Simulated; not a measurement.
# Calculated electric field gradients for Li₂Cr₂O₇

The cell is a Materials Project structure (computed, not necessarily an observed phase), taken as it stands.

Space group C2/c (No. 15); a = 14.0879, b = 7.6120, c = 5.9306 Å, β = 102.28°.

```csv
site,Wyckoff,site symmetry,x,y,z
Li,8f,1,0.8265,0.9306,0.1071
Cr,8f,1,0.3857,0.8103,0.1223
O9,8f,1,0.3945,0.3041,0.3941
O11,8f,1,0.3512,0.6746,0.3070
O13,8f,1,0.3078,0.9693,0.0520
O21,4e,2,0.5000,0.9041,0.2500
```

One atom of each set is listed; the run and its k-mesh use a cell of 22 atoms with edges of 8.01, 8.01, 5.93 Å.

The numbers come from a DFT calculation (PBE, plane waves and PAW, scalar-relativistic, 420 eV cutoff, Γ-centred 4×4×4 k-points, Fermi–Dirac smearing 0.02 eV).

Conventions: |V_zz| ≥ |V_yy| ≥ |V_xx|, η = (V_xx − V_yy)/V_zz, C_Q = eQV_zz/h.

6Li: I = 1, Q = -0.8080 mb; ⁵³Cr: I = 3/2, Q = -150.0 mb; 17O: I = 5/2, Q = -25.58 mb. Q values from Pyykkö, Mol. Phys. 116, 1328 (2018).

Task: Give the quadrupolar parameters of the distinct sites.

Result: 

```json
{"site": "Li", "atoms": "4", "first shell": "4 O at 2.01–2.19 Å; also 3 O at 2.67–3.30 Å", "V_zz (10²¹ V/m²)": "0.19", "η": "0.39", "C_Q (MHz)": "-0.004"}
{"site": "Cr", "atoms": "4", "first shell": "4 O at 1.63–1.78 Å", "V_zz (10²¹ V/m²)": "2.95", "η": "0.51", "C_Q (MHz)": "-10.7"}
{"site": "O9", "atoms": "4", "first shell": "1 Cr at 1.64 Å, 1 Li at 2.01 Å, angle 148°; also 1 Li at 2.67 Å", "V_zz (10²¹ V/m²)": "-4.00", "η": "0.65", "C_Q (MHz)": "2.47"}
{"site": "O11", "atoms": "4", "first shell": "1 Cr at 1.65 Å, 1 Li at 2.05 Å; also 1 Li at 2.19 Å", "V_zz (10²¹ V/m²)": "-4.10", "η": "0.68", "C_Q (MHz)": "2.53"}
{"site": "O13", "atoms": "4", "first shell": "1 Cr at 1.63 Å, 1 Li at 2.07 Å, angle 153°; also 1 Li at 3.06 Å", "V_zz (10²¹ V/m²)": "-3.85", "η": "0.90", "C_Q (MHz)": "2.38"}
{"site": "O21", "atoms": "2", "first shell": "2 Cr at 1.78 Å, angle 133°", "V_zz (10²¹ V/m²)": "5.98", "η": "0.37", "C_Q (MHz)": "-3.70"}
```

At O21 V_zz runs parallel to the line that joins its two neighbours (within 1°).

The largest force is 0.6 eV/Å, so the atoms aren't at the calculated equilibrium and relaxing them would move these values. With these PAW files V_zz is typically within 2 to 3 % of all-electron values, but misses above 10 % occur on Li.

Time and hardware: the run behind this (22 atoms in its input) took 61 s (wall time) on one thread of Intel Xeon Platinum 8488C (Sapphire Rapids). Launch command: `dft run input.yaml --threads 1 --pin off --max-ram 2560MiB --backend cpu --events-out ev --progress --plain --runs-dir out`. The host was shared, and the program was a development build.
